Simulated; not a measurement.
A relaxation computed with an electronic-structure code, from input to last step.

```yaml
crystal:
  lattice:
    - [4.735, 0.0, 0.0]
    - [0.0, 6.025, 0.0]
    - [0.0, 0.0, 5.21]
  atoms:
    - { symbol: Mo, position: [0.245, 0.125, 0.083] }
    - { symbol: Mo, position: [0.255, 0.375, 0.583] }
    - { symbol: Mo, position: [0.745, 0.375, 0.917] }
    - { symbol: Mo, position: [0.755, 0.125, 0.417] }
    - { symbol: Mo, position: [0.755, 0.875, 0.917] }
    - { symbol: Mo, position: [0.745, 0.625, 0.417] }
    - { symbol: Mo, position: [0.255, 0.625, 0.083] }
    - { symbol: Mo, position: [0.245, 0.875, 0.583] }
    - { symbol: C, position: [0.0, 0.375, 0.25] }
    - { symbol: C, position: [0.5, 0.125, 0.75] }
    - { symbol: C, position: [0.0, 0.625, 0.75] }
    - { symbol: C, position: [0.5, 0.875, 0.25] }
basis:
  ecutwfc: 420
kpoints:
  mp_grid: { grid: [4, 4, 4] }
hamiltonian:
  xc: pbe
scf:
  occupations: { method: gaussian, width: 0.1 }
  lower_state_search: "off"
output:
  forces: true
  stress: true
  eigenvalues: true
relax:
  adjacent_minimum: "off"
  f_tol: 0.04
  max_steps: 70
  cell: { stress_tol: 0.4 }
```

```bash
dft run input.yaml --threads 1 --pin off --max-ram 2560MiB --backend cpu --events-out ev --progress --plain --runs-dir out
```

All numbers below come from DFT PBE, scalar-relativistic, plane waves, PAW.

Of 5 frames 5 are shown, positions in Å and forces in eV/Å; the SCF threshold varies from step to step. Steps run on the plane waves of an earlier cell, with a Pulay correction in the pressure. The basis is chosen afresh for the last frame, the zero of the energies, and at times for earlier ones too; energy and pressure step there, also at an unchanged geometry.

```xyz
12
Lattice="4.7350 0.0000 0.0000 0.0000 6.0250 0.0000 0.0000 0.0000 5.2100" Properties=species:S:1:pos:R:3:forces:R:3 pbc="T T T" step=1 free_energy_over_end_meV_per_atom=6.53 pressure_GPa=3.10
Mo    1.1601    0.7531    0.4324    0.3797   -0.3650   -0.2489
Mo    1.2074    2.2594    3.0374   -0.3797    0.3650   -0.2489
Mo    3.5276    2.2594    4.7776    0.3797    0.3650    0.2489
Mo    3.5749    0.7531    2.1726   -0.3797   -0.3650    0.2489
Mo    3.5749    5.2719    4.7776   -0.3797    0.3650    0.2489
Mo    3.5276    3.7656    2.1726    0.3797   -0.3650    0.2489
Mo    1.2074    3.7656    0.4324   -0.3797   -0.3650   -0.2489
Mo    1.1601    5.2719    3.0374    0.3797    0.3650   -0.2489
C     0.0000    2.2594    1.3025    0.0000    0.4758    0.0000
C     2.3675    0.7531    3.9075    0.0000   -0.4758    0.0000
C     0.0000    3.7656    3.9075    0.0000   -0.4758    0.0000
C     2.3675    5.2719    1.3025    0.0000    0.4758    0.0000
12
Lattice="4.7909 0.0000 0.0000 0.0000 6.0341 0.0000 0.0000 0.0000 5.2414" Properties=species:S:1:pos:R:3:forces:R:3 pbc="T T T" step=2 free_energy_over_end_meV_per_atom=3.48 pressure_GPa=-2.21
Mo    1.1955    0.7366    0.4260   -0.0646    0.0664   -0.0959
Mo    1.1999    2.2805    3.0467    0.0646   -0.0664   -0.0959
Mo    3.5909    2.2805    4.8154   -0.0646   -0.0664    0.0959
Mo    3.5954    0.7366    2.1947    0.0646    0.0664    0.0959
Mo    3.5954    5.2975    4.8154    0.0646   -0.0664    0.0959
Mo    3.5909    3.7536    2.1947   -0.0646    0.0664    0.0959
Mo    1.1999    3.7536    0.4260    0.0646    0.0664   -0.0959
Mo    1.1955    5.2975    3.0467   -0.0646   -0.0664   -0.0959
C     0.0000    2.2491    1.3103    0.0000    0.2168    0.0000
C     2.3954    0.7680    3.9310    0.0000   -0.2168    0.0000
C     0.0000    3.7850    3.9310    0.0000   -0.2168    0.0000
C     2.3954    5.2661    1.3103    0.0000    0.2168    0.0000
12
Lattice="4.7636 0.0000 0.0000 0.0000 6.0512 0.0000 0.0000 0.0000 5.2207" Properties=species:S:1:pos:R:3:forces:R:3 pbc="T T T" step=3 free_energy_over_end_meV_per_atom=0.88 pressure_GPa=-0.45
Mo    1.1806    0.7448    0.4230    0.0461   -0.0387   -0.0843
Mo    1.2012    2.2808    3.0334   -0.0461    0.0387   -0.0843
Mo    3.5624    2.2808    4.7976    0.0461    0.0387    0.0843
Mo    3.5830    0.7448    2.1873   -0.0461   -0.0387    0.0843
Mo    3.5830    5.3064    4.7976   -0.0461    0.0387    0.0843
Mo    3.5624    3.7705    2.1873    0.0461   -0.0387    0.0843
Mo    1.2012    3.7705    0.4230   -0.0461   -0.0387   -0.0843
Mo    1.1806    5.3064    3.0334    0.0461    0.0387   -0.0843
C     0.0000    2.2680    1.3052    0.0000    0.1905    0.0000
C     2.3818    0.7576    3.9155    0.0000   -0.1905    0.0000
C     0.0000    3.7833    3.9155    0.0000   -0.1905    0.0000
C     2.3818    5.2936    1.3052    0.0000    0.1905    0.0000
12
Lattice="4.7543 0.0000 0.0000 0.0000 6.0561 0.0000 0.0000 0.0000 5.2185" Properties=species:S:1:pos:R:3:forces:R:3 pbc="T T T" step=4 free_energy_over_end_meV_per_atom=0.16 pressure_GPa=-0.05
Mo    1.1759    0.7478    0.4157    0.0018    0.0066   -0.0029
Mo    1.2012    2.2802    3.0250   -0.0018   -0.0066   -0.0029
Mo    3.5531    2.2802    4.8028    0.0018   -0.0066    0.0029
Mo    3.5784    0.7478    2.1936   -0.0018    0.0066    0.0029
Mo    3.5784    5.3083    4.8028   -0.0018   -0.0066    0.0029
Mo    3.5531    3.7759    2.1936    0.0018    0.0066    0.0029
Mo    1.2012    3.7759    0.4157   -0.0018    0.0066   -0.0029
Mo    1.1759    5.3083    3.0250    0.0018   -0.0066   -0.0029
C     0.0000    2.2869    1.3046    0.0000   -0.0270    0.0000
C     2.3772    0.7411    3.9139    0.0000    0.0270    0.0000
C     0.0000    3.7692    3.9139    0.0000    0.0270    0.0000
C     2.3772    5.3150    1.3046    0.0000   -0.0270    0.0000
12
Lattice="4.7543 0.0000 0.0000 0.0000 6.0561 0.0000 0.0000 0.0000 5.2185" Properties=species:S:1:pos:R:3:forces:R:3 pbc="T T T" step=5 free_energy_over_end_meV_per_atom=0.00 pressure_GPa=-0.04
Mo    1.1759    0.7478    0.4157    0.0018    0.0066   -0.0029
Mo    1.2012    2.2802    3.0250   -0.0018   -0.0066   -0.0029
Mo    3.5531    2.2802    4.8028    0.0018   -0.0066    0.0029
Mo    3.5784    0.7478    2.1936   -0.0018    0.0066    0.0029
Mo    3.5784    5.3083    4.8028   -0.0018   -0.0066    0.0029
Mo    3.5531    3.7759    2.1936    0.0018    0.0066    0.0029
Mo    1.2012    3.7759    0.4157   -0.0018    0.0066   -0.0029
Mo    1.1759    5.3083    3.0250    0.0018   -0.0066   -0.0029
C     0.0000    2.2869    1.3046    0.0000   -0.0270    0.0000
C     2.3772    0.7411    3.9139    0.0000    0.0270    0.0000
C     0.0000    3.7692    3.9139    0.0000    0.0270    0.0000
C     2.3772    5.3150    1.3046    0.0000   -0.0270    0.0000
```

The run took 100 s on 1 thread of Arm Neoverse V2, with other jobs on the host, peak memory 0.53 GiB.

The k mesh is coarse.